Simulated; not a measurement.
**SrTe: stationary points along a deformation path**

The calculation used DFT LDA, scalar-relativistic, plane waves, PAW. Settings: plane waves to 420 eV, k-mesh 10×10×10 (Γ-centred), Gaussian smearing 0.03 eV. Spin–orbit coupling is left out, which matters for the heavy elements here. No spin polarisation. Energies are free energies at this smearing, counted from the undisturbed cell; pressure is positive in compression.

Zero of the scan (as given, not relaxed at this level; it stands at -3.3 GPa; this CsCl-type form isn't the usual structure):

```
Sr Te
1.0
     4.08792    0.00000    0.00000
     0.00000    4.08792    0.00000
     0.00000    0.00000    4.08792
Sr Te
1 1
Direct
  0.00000 0.00000 0.00000
  0.50000 0.50000 0.50000
```

At fixed volume and fractional coordinates, lengths along (0.000, 0.000, 1.000) are scaled against those across it; ρ is that ratio over its starting value. V = 34.157 Å³/atom. Δσ is the stress along the axis less the mean stress across it (compression positive).

```
    ρ  ΔE (meV/atom)  Δσ (GPa) space group
0.650          740.4     21.47       P4/mmm
0.707          545.4     14.36       P4/mmm
0.780          332.8     15.53       P4/mmm
0.850          167.5     13.22       P4/mmm
0.920           46.2      7.64       P4/mmm
0.960           11.1      3.82       P4/mmm
1.000            0.0      0.00        Pm-3m
1.100           58.8     -8.58       P4/mmm
1.200          206.2    -15.11       P4/mmm
1.300          394.8    -17.49       P4/mmm
1.414          611.5    -18.10       P4/mmm
1.500          760.7    -17.67       P4/mmm
```

How does the stress give the slope of the energy, and where is the energy stationary?

Along the path d ln(length) is 2/3 d ln ρ on the axis and −1/3 d ln ρ across it, so dE/d ln ρ = −(2/3) V Δσ: the energy falls with ρ where Δσ is positive. Δσ vanishes or changes sign at ρ = 1.000 (Pm-3m), a minimum at 0.0 meV/atom. Pairs of stationary points between two samples would go unseen, and could change a minimum read from distant neighbours into a maximum. At ρ = 1.000 the cell is cubic, where symmetry alone makes the stress isotropic and the slope zero.

Which shear constant sets the curvature at ρ = 1?

For a cubic crystal E/V = (2/3) C (ln ρ)² with C = C′ = (C11 − C12)/2, so Δσ = −2C ln ρ. The parabola of Δσ against ln ρ through ρ = 0.960, 1 and 1.100 gives C ≈ 46 GPa with the ions clamped, rough because the steps are large. It is the stress–strain coefficient at this cell's pressure of -3.3 GPa, not the zero-pressure constant.

Integrate that slope from ρ = 1 to 0.850 by the trapezoid rule.

With V/N in Å³ and 1 eV/Å³ = 160.2 GPa the slopes at ρ = 1.000, 0.960, 0.920, 0.850 are 0, -543, -1086, -1879 meV/atom per unit of ln ρ. The steps add 11.1 + 34.7 + 117.3 = 163.0 meV/atom, against 167.5 from the energies; the trapezoid rule misses the curvature of the slope within each step.

The gap closes along the scan, which can put kinks into the curve.

Cost: 12 of the runs behind this (LDA single point; inputs of 2 atoms) needed 3.7 to 8.7 s of wall time each (median 7.4 s), on one thread (processor not recorded). The program was a development build.
